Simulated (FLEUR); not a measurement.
# HgSe (F-43m) in FLEUR: settings compared

Aim: see how the results for HgSe move with the level of theory and the settings. Levels: revPBE, LDA (Moruzzi-Janak-Williams). Tasks: band structure, equation of state.

Program: FLEUR MaX-R8.1 (later development tree). These are calculated values, not measurements. Logs are shortened: lines on timing, memory, paths and dates and some standing lists are left out, and cuts for length are marked.

**The experiment to reproduce.**

“The pseudo-binary mercury chalcogenide alloy HgSe0.7S0.3 at high pressure: a mechanism of the zinc blende/cinnabar reconstructive phase transition”, 2002, arxiv:cond-mat/0209548 quotes, for a bulk crystal of HgSe: bulk modulus 51.6 ± 0.2 GPa.

How close the calculation comes is told below.

### 1 Starting point

It takes space group F-43m (No. 216, cubic). Conventional cell: a = 6.078 Å, b = 6.078 Å, c = 6.078 Å, α = 90.00°, β = 90.00°, γ = 90.00°. Hg (site symmetry -43m) is surrounded by 4 Se at 2.63 Å. Around Se (site symmetry -43m) lie 4 Hg at 2.63 Å.

### 2 Band structure, revPBE

File inp.xml:

```xml
<?xml version="1.0" encoding="UTF-8" standalone="no"?>
<fleurInput fleurInputVersion="0.39">
   <comment>
      HgSe                                                                                                
   </comment>
   <calculationSetup>
      <cutoffs Kmax="3.8" Gmax="11.8" GmaxXC="11.8" numbands="0"/>
      <scfLoop itmax="60" minDistance="0.00001" maxIterBroyd="15" imix="Anderson" alpha="0.05" precondParam="0.0" spinf="2.0" sdNocoIR="T"/>
      <coreElectrons ctail="T" frcor="F" kcrel="0" coretail_lmax="0"/>
      <xcFunctional name="rpbe" relativisticCorrections="F"/>
      <magnetism jspins="1"/>
      <soc l_soc="F" theta="0.0" phi="0.0" spav="F"/>
      <expertModes spex="0" secvar="F"/>
      <geometryOptimization l_f="F" forcealpha="1.0" forcemix="BFGS" epsdisp="0.00001" epsforce="0.00001"/>
      <ldaU l_linMix="F" mixParam="0.05" spinf="1.0"/>
   </calculationSetup>
   <cell>
      <bzIntegration valenceElectrons="36.0" mode="hist" fermiSmearingEnergy="0.00183747">
         <kPointListSelection listName="default-1"/>
         <!-- k-points included here -->
         <xi:include xmlns:xi="http://www.w3.org/2001/XInclude" href="kpts.xml"> </xi:include>
      </bzIntegration>
      <!-- symmetry operations included here -->
      <xi:include xmlns:xi="http://www.w3.org/2001/XInclude" href="sym.xml"> </xi:include>
      <bulkLattice scale="1.0">
         <bravaisMatrix>
            <row-1>    0.0000000000000000     5.7428776926594001     5.7428776926594001</row-1>
[... 29 lines left out ...]
         <energyParameters s="4" p="4" d="4" f="4"/>
         <lo type="SCLO" l="2" n="3" eDeriv="0"/>
         <lo type="SCLO" l="0" n="4" eDeriv="2"/>
         <lo type="SCLO" l="1" n="4" eDeriv="2"/>
         <lo type="SCLO" l="3" n="4" eDeriv="2"/>
      </species>
   </atomSpecies>
   <atomGroups>
      <atomGroup species="Mercury (Hg)">
         <relPos label="                   1">.0000000000 .0000000000 .0000000000</relPos>
         <force calculate="T" relaxXYZ="TTT"/>
      </atomGroup>
      <atomGroup species="Selenium (Se)">
         <relPos label="                   2">-1.000/4.000 -1.000/4.000 -1.000/4.000</relPos>
         <force calculate="T" relaxXYZ="TTT"/>
      </atomGroup>
   </atomGroups>
   <output dos="F" band="F" slice="F">
      <checks vchk="F" cdinf="F"/>
      <bandDOS minEnergy="-.5*Htr" maxEnergy="0.5*Htr" sigma="0.015" storeEVData="T"/>
      <vacuumDOS vacdos="F" integ="F" star="F" nstars="0" locx1="0.0" locy1="0.0" locx2="0.0" locy2="0.0" nstm="0" tworkf="0.0"/>
      <unfoldingBand unfoldBand="F" supercellX="1" supercellY="1" supercellZ="1"/>
      <plotting iplot="0" polar="F">
         <plot TwoD="T" vec1="  1.0  0.0  0.0" vec2="  0.0  1.0  0.0" vec3="  0.0  0.0  1.0" zero="  0.0  0.0  0.0" file="plot"/>
      </plotting>
      <chargeDensitySlicing numkpt="0" minEigenval="0.0" maxEigenval="0.0" nnne="0" pallst="F"/>
      <specialOutput eonly="F"/>
      <moessbauerParams electricFieldGradient="T" isomerShift="T" coreHyperfine="T" valenceHyperfine="T"/>
      <magneticCircularDichroism mcd="F" energyLo="-10.0" energyUp="0.0"/>
   </output>
  <!-- We include the file relax.xml here to enable relaxations (see documentation) -->
  <xi:include xmlns:xi="http://www.w3.org/2001/XInclude" href="relax.xml"> <xi:fallback/> </xi:include>
</fleurInput>
```

File crystal.txt:

```
HgSe
&input cartesian=F /
0.0000000000  3.0390000000  3.0390000000
3.0390000000  0.0000000000  3.0390000000
3.0390000000  3.0390000000  0.0000000000
1.8897261246
1.0 1.0 1.0

2
80 0.0000000000  0.0000000000  0.0000000000
34 0.7500000000  0.7500000000  0.7500000000

&kpt div1=8 div2=8 div3=8 gamma=T /
```

File inp.xml (bands):

```
<?xml version="1.0" encoding="UTF-8" standalone="no"?>
<fleurInput fleurInputVersion="0.39">
   <comment>
      HgSe                                                                                                
   </comment>
   <calculationSetup>
      <cutoffs Kmax="3.8" Gmax="11.8" GmaxXC="11.8" numbands="0"/>
      <scfLoop itmax="60" minDistance="0.00001" maxIterBroyd="15" imix="Anderson" alpha="0.05" precondParam="0.0" spinf="2.0" sdNocoIR="T"/>
      <coreElectrons ctail="T" frcor="F" kcrel="0" coretail_lmax="0"/>
      <xcFunctional name="rpbe" relativisticCorrections="F"/>
      <magnetism jspins="1"/>
      <soc l_soc="F" theta="0.0" phi="0.0" spav="F"/>
      <expertModes spex="0" secvar="F"/>
      <geometryOptimization l_f="F" forcealpha="1.0" forcemix="BFGS" epsdisp="0.00001" epsforce="0.00001"/>
      <ldaU l_linMix="F" mixParam="0.05" spinf="1.0"/>
   </calculationSetup>
   <cell>
      <bzIntegration valenceElectrons="36.0" mode="hist" fermiSmearingEnergy="0.00183747">
         <kPointListSelection listName="path-1"/>
         <!-- k-points included here -->
         <xi:include xmlns:xi="http://www.w3.org/2001/XInclude" href="kpts.xml"> </xi:include>
      </bzIntegration>
      <!-- symmetry operations included here -->
      <xi:include xmlns:xi="http://www.w3.org/2001/XInclude" href="sym.xml"> </xi:include>
      <bulkLattice scale="1.0">
         <bravaisMatrix>
            <row-1>    0.0000000000000000     5.7428776926594001     5.7428776926594001</row-1>
[... 28 lines left out ...]
         </electronConfig>
         <energyParameters s="4" p="4" d="4" f="4"/>
         <lo type="SCLO" l="2" n="3" eDeriv="0"/>
         <lo type="SCLO" l="0" n="4" eDeriv="2"/>
         <lo type="SCLO" l="1" n="4" eDeriv="2"/>
         <lo type="SCLO" l="3" n="4" eDeriv="2"/>
      </species>
   </atomSpecies>
   <atomGroups>
      <atomGroup species="Mercury (Hg)">
         <relPos label="                   1">.0000000000 .0000000000 .0000000000</relPos>
         <force calculate="T" relaxXYZ="TTT"/>
      </atomGroup>
      <atomGroup species="Selenium (Se)">
         <relPos label="                   2">-1.000/4.000 -1.000/4.000 -1.000/4.000</relPos>
         <force calculate="T" relaxXYZ="TTT"/>
      </atomGroup>
   </atomGroups>
   <output dos="F" band="T" slice="F">
      <checks vchk="F" cdinf="F"/>
      <bandDOS minEnergy="-.5*Htr" maxEnergy="0.5*Htr" sigma="0.015" storeEVData="T"/>
      <vacuumDOS vacdos="F" integ="F" star="F" nstars="0" locx1="0.0" locy1="0.0" locx2="0.0" locy2="0.0" nstm="0" tworkf="0.0"/>
      <unfoldingBand unfoldBand="F" supercellX="1" supercellY="1" supercellZ="1"/>
      <plotting iplot="0" polar="F">
         <plot TwoD="T" vec1="  1.0  0.0  0.0" vec2="  0.0  1.0  0.0" vec3="  0.0  0.0  1.0" zero="  0.0  0.0  0.0" file="plot"/>
      </plotting>
      <chargeDensitySlicing numkpt="0" minEigenval="0.0" maxEigenval="0.0" nnne="0" pallst="F"/>
      <specialOutput eonly="F"/>
      <moessbauerParams electricFieldGradient="T" isomerShift="T" coreHyperfine="T" valenceHyperfine="T"/>
      <magneticCircularDichroism mcd="F" energyLo="-10.0" energyUp="0.0"/>
   </output>
  <!-- We include the file relax.xml here to enable relaxations (see documentation) -->
  <xi:include xmlns:xi="http://www.w3.org/2001/XInclude" href="relax.xml"> <xi:fallback/> </xi:include>
</fleurInput>
```

Potentials or basis: all-electron, FLAPW.

Command:

```console
$ inpgen -f crystal.txt -profile fastHighL
$ # inp.xml edited to the form shown
$ fleur_MPI
$ fleur_MPI   # second run, on inp.xml (bands)
```

Log:

```text
Welcome to FLEUR        (www.flapw.de)
      MaX-Release 8.1          (www.max-centre.eu)

 ========== k-point set info ==========
 Selected k-point list: default-1
 k-point list type: mesh
 8 x 8 x 8
 Number of k points: 29

 ------------Calculation Setup---------------------------
 Number of MPI-tasks      :            1
 Number of PE/node        :            1
 Number of OMP-threads    :            1
 Most efficient MPI parallelization for:
           1          29
 Additional eigenvalue parallelization possible
 Number of basis functions:          433
 Approximate size of matrices (H+S) per k-point:         0.006 GB
 --------------------------------------------------------
 Iteration:     1   Distance:       8.67507529 me/bohr^3
 Iteration:     2   Distance:       7.97629147 me/bohr^3
 Iteration:     3   Distance:       4.46083332 me/bohr^3
 Iteration:     4   Distance:       1.22960564 me/bohr^3
 Iteration:     5   Distance:       0.97896132 me/bohr^3
 Iteration:     6   Distance:       0.18673817 me/bohr^3
 Iteration:     7   Distance:       0.07386546 me/bohr^3
 Iteration:     8   Distance:       0.05514404 me/bohr^3
 Iteration:     9   Distance:       0.00883113 me/bohr^3
 Iteration:    10   Distance:       0.00766501 me/bohr^3
 Iteration:    11   Distance:       0.00226956 me/bohr^3
 Iteration:    12   Distance:       0.00029397 me/bohr^3
 Iteration:    13   Distance:       0.00024265 me/bohr^3
 Iteration:    14   Distance:       0.00003960 me/bohr^3
 Iteration:    15   Distance:       0.00000387 me/bohr^3

 ********************************************************************
 Run finished successfully
 Stop message:
   all done
 ********************************************************************
```

output (bands):

```text
Welcome to FLEUR        (www.flapw.de)
      MaX-Release 8.1          (www.max-centre.eu)

 ========== k-point set info ==========
 Selected k-point list: path-1
 k-point list type: path
 Number of k points: 60

 ------------Calculation Setup---------------------------
 Number of MPI-tasks      :            1
 Number of PE/node        :            1
 Number of OMP-threads    :            1
 Most efficient MPI parallelization for:
           1           2           3           4           5           6          10          12          15          20          30          60
 Additional eigenvalue parallelization possible
 Number of basis functions:          433
 Approximate size of matrices (H+S) per k-point:         0.006 GB
 --------------------------------------------------------
 Fermi energy correction for metals:
 Fermi energy in bands.* files may not be consistent with last density.
 Please correct it manually (e.g. in band.gnu file).

 Note: Band structure data (together with different weights) is also stored in the banddos.hdf file.
       A convenient way of extracting and plotting the data from that file is by making use of the

 ********************************************************************
 Run finished successfully
 Stop message:
   Charge density postprocessing done.
 ********************************************************************
```

out.xml (last iteration):

```text
<iteration numberForCurrentRun="   15" overallNumber="   15">
         <energyParameters units="Htr">
            <atomicEP atomType="1" spin="1" branch="6s" branchLowest="-4.01" branchHighest="1.59" value="-0.0510428032"/>
            <atomicEP atomType="1" spin="1" branch="6p" branchLowest="-2.08" branchHighest="2.69" value="0.1262601049"/>
            <atomicEP atomType="1" spin="1" branch="5d" branchLowest="-12.46" branchHighest="0.21" value="-0.0388120570"/>
            <atomicEP atomType="1" spin="1" branch="5f" branchLowest="-3.20" branchHighest="2.55" value="0.4240741550"/>
            <loAtomicEP atomType="1" spin="1" branch="5s" branchLowest="-27.89" branchHighest="-4.01" value="-4.0161587291"/>
            <loAtomicEP atomType="1" spin="1" branch="5p" branchLowest="-20.82" branchHighest="-2.08" value="-2.1715705538"/>
            <loAtomicEP atomType="1" spin="1" branch="5p" branchLowest="-20.82" branchHighest="-2.08" value="-2.1715705538"/>
            <loAtomicEP atomType="1" spin="1" branch="5d" branchLowest="-12.46" branchHighest="0.21" value="-0.0595749096"/>
            <loAtomicEP atomType="1" spin="1" branch="5f" branchLowest="-3.20" branchHighest="2.55" value="0.4240692298"/>
            <atomicEP atomType="2" spin="1" branch="4s" branchLowest="-7.45" branchHighest="0.30" value="-0.2946573601"/>
            <atomicEP atomType="2" spin="1" branch="4p" branchLowest="-5.22" branchHighest="0.98" value="0.0373272393"/>
            <atomicEP atomType="2" spin="1" branch="4d" branchLowest="-1.54" branchHighest="2.17" value="0.2983969953"/>
            <atomicEP atomType="2" spin="1" branch="4f" branchLowest="-9.99" branchHighest="3.10" value="0.4645692542"/>
            <loAtomicEP atomType="2" spin="1" branch="3d" branchLowest="-9.99" branchHighest="-1.54" value="-1.5487444852"/>
            <loAtomicEP atomType="2" spin="1" branch="4s" branchLowest="-7.45" branchHighest="0.30" value="-0.2946573601"/>
            <loAtomicEP atomType="2" spin="1" branch="4p" branchLowest="-5.22" branchHighest="0.98" value="0.0345067055"/>
            <loAtomicEP atomType="2" spin="1" branch="4f" branchLowest="-9.99" branchHighest="3.10" value="0.4645725833"/>
         </energyParameters>
         <eigenvalues>
            <eigenvaluesAt spin="1" ikpt="1" k_x="0.00000000" k_y="0.00000000" k_z="0.00000000">
                      -4.0161260895       -2.1200035028       -2.1200035028       -2.1200035028       -1.5507598575
                      -1.5507598575       -1.5507598575       -1.5506245451       -1.5506245451       -0.3029095461
                      -0.0724995912       -0.0724995912       -0.0724995912       -0.0449362124       -0.0449362124
                       0.1603970542        0.1913510811        0.1913510811        0.1913510811        0.3948559708
                       0.3948559708        0.3948559708        0.5122834981        0.6094106464        0.6094106464
                       0.6330052944        0.6330052944        0.6330052944
            </eigenvaluesAt>
            <eigenvaluesAt spin="1" ikpt="2" k_x="0.00000000" k_y="0.00000000" k_z="0.12500000">
                      -4.0161254685       -2.1200022953       -2.1200000039       -2.1200000039       -1.5507555771
                      -1.5507518957       -1.5507518957       -1.5506223823       -1.5506223823       -0.3004605378
[... 72 lines left out ...]
               <shell n="3" l="2" isomerShift="0.00250"/>
               <shell n="4" l="1" isomerShift="1523.91334"/>
               <shell n="4" l="2" isomerShift="0.00068"/>
               <shell n="4" l="3" isomerShift="0.00000"/>
            </coreIsomerShift>
            <coreIsomerShift atomType="2" isTotal="39995.98280">
               <shell n="1" l="0" isomerShift="35712.15693"/>
               <shell n="2" l="0" isomerShift="3662.39934"/>
               <shell n="2" l="1" isomerShift="36.86881"/>
               <shell n="3" l="0" isomerShift="578.67976"/>
               <shell n="3" l="1" isomerShift="5.87795"/>
            </coreIsomerShift>
            <isomerShift atomType="1" nucleusRadius="0.0001383" averageDensity="2524425.02827"/>
            <isomerShift atomType="2" nucleusRadius="0.0001013" averageDensity="40051.17490"/>
            <electricFieldGradient atomType="1" VXX="0.00000" VYY="0.00000" VZZ="0.00000" asymParam="0.00000">
            </electricFieldGradient>
            <electricFieldGradient atomType="2" VXX="0.00000" VYY="0.00000" VZZ="0.00000" asymParam="0.00000">
            </electricFieldGradient>
         </moessbauerParams>
         <totalEnergy                                    value="   -22092.6261196419" units="Htr">
            <sumOfEigenvalues                            value="   -13524.2801279431">
               <coreElectrons value="-13487.4967549777"/>
               <valenceElectrons value="-36.7833729654"/>
            </sumOfEigenvalues>
            <densityCoulombPotentialIntegral value="-38100.6590237982"/>
            <densityEffectivePotentialIntegral value="-38704.5225924487"/>
            <chargeDenXCDenIntegral value="-462.3897636469"/>
            <FockExchangeEnergyValence value="0.0000000000"/>
            <FockExchangeEnergyCore value="0.0000000000"/>
            <atomTypeDependentContributions atomType="1">
               <electronNucleiInteractionDifferentMTs value="24774.4198861549"/>
               <MadelungTerm value="-45.0911376872"/>
            </atomTypeDependentContributions>
            <atomTypeDependentContributions atomType="2">
               <electronNucleiInteractionDifferentMTs value="2924.7032977206"/>
               <MadelungTerm value="-15.9349870388"/>
            </atomTypeDependentContributions>
            <tkbTimesEntropy value="0.0000220886"/>
            <freeEnergy value="-22092.6261417306"/>
            <extrapolationTo0K value="-22092.6261306862"/>
         </totalEnergy>
         <densityConvergence units="me/bohr^3">
            <chargeDensity spin="1" distance="0.0000038729"/>
         </densityConvergence>
      </iteration>
```

Run time: 54 s. Hardware: 1 thread of Arm Neoverse V1, shared host; peak memory 0.07 GiB.

What came out:

* Free energy: -601170.9831 eV
* Band gap along the path: none (metal or under the smearing width)
* Valence electrons inside the program's atomic spheres: Hg 17.64; Se 14.21 (radii Hg 2.3, Se 2.3 bohr)

Levels at the corners of the path, in eV from the Fermi level:
| point | band 14 | band 15 | band 16 | band 17 | band 18 | band 19 | band 20 | band 21 | band 22 | band 23 |
| --- | --- | --- | --- | --- | --- | --- | --- | --- | --- | --- |
| Γ | -6.48 | -6.48 | -0.90 | -0.06 | -0.06 | -0.06 | 5.48 | 5.48 | 5.48 | 8.68 |
| X | -6.37 | -6.10 | -5.14 | -2.35 | -2.35 | 2.79 | 3.08 | 8.57 | 9.88 | 9.88 |
| W | -6.54 | -5.86 | -5.35 | -2.78 | -2.46 | 3.59 | 5.20 | 6.13 | 7.57 | 10.25 |
| K | -6.43 | -5.95 | -5.30 | -2.92 | -1.93 | 2.94 | 4.53 | 8.07 | 8.22 | 8.46 |
| Γ | -6.48 | -6.48 | -0.90 | -0.06 | -0.06 | -0.06 | 5.48 | 5.48 | 5.48 | 8.68 |
| L | -6.44 | -6.16 | -5.55 | -1.03 | -1.03 | 1.13 | 6.26 | 6.26 | 7.10 | 9.36 |
| U | -6.43 | -5.95 | -5.30 | -2.92 | -1.93 | 2.94 | 4.53 | 8.07 | 8.22 | 8.46 |
| W | -6.54 | -5.86 | -5.35 | -2.78 | -2.46 | 3.59 | 5.20 | 6.13 | 7.57 | 10.25 |
| L | -6.44 | -6.16 | -5.55 | -1.03 | -1.03 | 1.13 | 6.26 | 6.26 | 7.10 | 9.36 |
| K | -6.43 | -5.95 | -5.30 | -2.92 | -1.93 | 2.94 | 4.53 | 8.07 | 8.22 | 8.46 |
| U | -6.43 | -5.95 | -5.30 | -2.92 | -1.93 | 2.94 | 4.53 | 8.07 | 8.22 | 8.46 |
| X | -6.37 | -6.10 | -5.14 | -2.35 | -2.35 | 2.79 | 3.08 | 8.57 | 9.88 | 9.88 |

Core levels (eV from the Fermi level):
```tsv
atom	levels
1 Hg	1s1/2 -83047.9, 2s1/2 -14703.9, 2p1/2 -14104.0, 2p3/2 -12156.0, 3s1/2 -3486.5, 3p1/2 -3217.1, 3p3/2 -2785.6, 4s1/2 -764.2, 3d3/2 -2341.0, 3d5/2 -2248.6, 4p1/2 -648.8, 4p3/2 -544.6, 4d3/2 -356.4, 4d5/2 -336.9, 4f5/2 -94.8, 4f7/2 -90.6
2 Se	1s1/2 -12496.1, 2s1/2 -1600.9, 2p1/2 -1435.3, 2p3/2 -1393.6, 3s1/2 -207.9, 3p1/2 -151.3, 3p3/2 -145.4
```

Caveat: spin-orbit coupling is left out, which moves the levels of the heavy elements.

[end of part 1 of 2]
